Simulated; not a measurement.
Runs of the program on CsI. The structure is cubic, space group Fm-3m (No. 225). Conventional cell: a = 7.810 Å, b = 7.810 Å, c = 7.810 Å, α = 90.00°, β = 90.00°, γ = 90.00°. Around Cs (site symmetry m-3m) lie 6 I at 3.91 Å. I (site symmetry m-3m) has 6 Cs at 3.91 Å as nearest neighbours. The cell comes from a database or a generator and needn't be the stable form of this composition.

| task | level | potentials or basis | cell | k mesh | cutoff (eV) | smearing | share of exact exchange | screening of exact exchange | basis error allowed | mesh quality | gap on the mesh (eV) | pressure (GPa) |
| --- | --- | --- | --- | --- | --- | --- | --- | --- | --- | --- | --- | --- |
| single point | HSE(alpha, omega) | all-electron PAW datasets made for the crystal | as given | 3 × 3 × 3 | 340 | fermi-dirac 0.05 eV | 0.25 | 0.6 1/A | - | coarse | 4.26 | 0.1 |
| single point | HSE(alpha, omega) | all-electron PAW datasets made for the crystal | as given | 3 × 3 × 3 | 340 | fermi-dirac 0.05 eV | 0.25 | 0.1 1/A | - | coarse | (b) | 0.0 |
| single point | HSE(alpha, omega) | all-electron PAW datasets made for the crystal | as given | 3 × 3 × 3 | 340 | fermi-dirac 0.05 eV | 0.25 | 0.2 1/A | - | coarse | (a) | 0.0 |
| relaxation of cell and atoms | PBE | all-electron LAPW, scalar-relativistic | relaxed from: volume scaled by 0.96 | 6 × 6 × 6 | - | gaussian 0.01 eV | - | - | 0.001 eV/atom | not flagged | 3.88 | 0.0 |
| single point | HSE(alpha, omega) | all-electron PAW datasets made for the crystal | as given | 3 × 3 × 3 | 340 | fermi-dirac 0.05 eV | 0.25 | 0.4 1/A | - | coarse | 4.48 | 0.0 |

Alike in all rows: no spin polarisation.

Question: Estimate the missing entries.

Answer: (a) 4.88; (b) 5.20.

Caveats: some runs use coarse meshes; spin-orbit coupling is left out, which moves the levels of the heavy elements.

A k mesh can miss the band edges, and the runs leave out spin-orbit coupling on Cs, I.

The runs don't all hold the same shells in valence.

Wall times with 2 atoms in the input: PBE cell relaxation, 8.3 s; HSE(alpha single point (4 runs), 50 to 54 s each. They ran on one thread of Arm Neoverse V2. Launch command: `dft run input.yaml --threads 1 --pin off --max-ram 3072MiB --backend cpu --events-out ev --progress --plain --runs-dir out`. Each time covers all that its run computed. The hosts were shared with other jobs. The program was a development build.
